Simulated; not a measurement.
Set up this calculation, as the native input.

```yaml
Task: single point
Functional: PBEsol
Potentials_or_basis: all-electron LAPW, scalar-relativistic
Cutoff: 168 eV (chosen from the basis error)
Basis_error_allowed: 0.001 eV/atom
k_mesh: 7 × 7 × 7
Occupations: fermi-dirac, width 0.05 eV
Spin: no spin polarisation
```

Crystal: LaSb.

```
CELL_PARAMETERS angstrom
0.00000 3.24500 3.24500
3.24500 0.00000 3.24500
3.24500 3.24500 0.00000
ATOMIC_POSITIONS crystal
La 0.99346 0.99185 0.01629
Sb 0.49396 0.49807 0.50221
```

The cell isn't the ideal one: atoms moved at random, drawn with an rms of 0.05 Å.

One way to write it, as run:

input.yaml

```yaml
crystal:
  lattice:
    - [0.0, 3.245, 3.245]
    - [3.245, 0.0, 3.245]
    - [3.245, 3.245, 0.0]
  atoms:
    - { symbol: La, position: [-0.006536, -0.008152, 0.016288] }
    - { symbol: Sb, position: [0.493963, 0.498067, 0.502208] }
kpoints:
  mp_grid: { grid: [7, 7, 7] }
scf:
  occupations: { method: fermi_dirac, width: 0.05 }
hamiltonian:
  xc: pbesol
  pseudopotentials: { kind: all_electron, lapw: { basis_error: 0.001 } }
output:
  forces: true
  stress: true
  eigenvalues: true
  populations: true
```

Potentials or basis: all-electron LAPW, scalar-relativistic.

The run is started by

```sh
$ dft run input.yaml --threads 2 --pin off --max-ram 6144MiB --backend cpu --events-out ev --progress --plain --runs-dir out
```

Results of the run:

The pressure is -0.9 GPa. The largest force is 0.195 eV/Å and the band gap on the k mesh is none (metal or under the smearing width). The loewdin charges are La +0.35; Sb -0.33 e.

It took 42 s on 2 threads of Arm Neoverse V2, with other jobs on the host, peak memory 0.56 GiB.
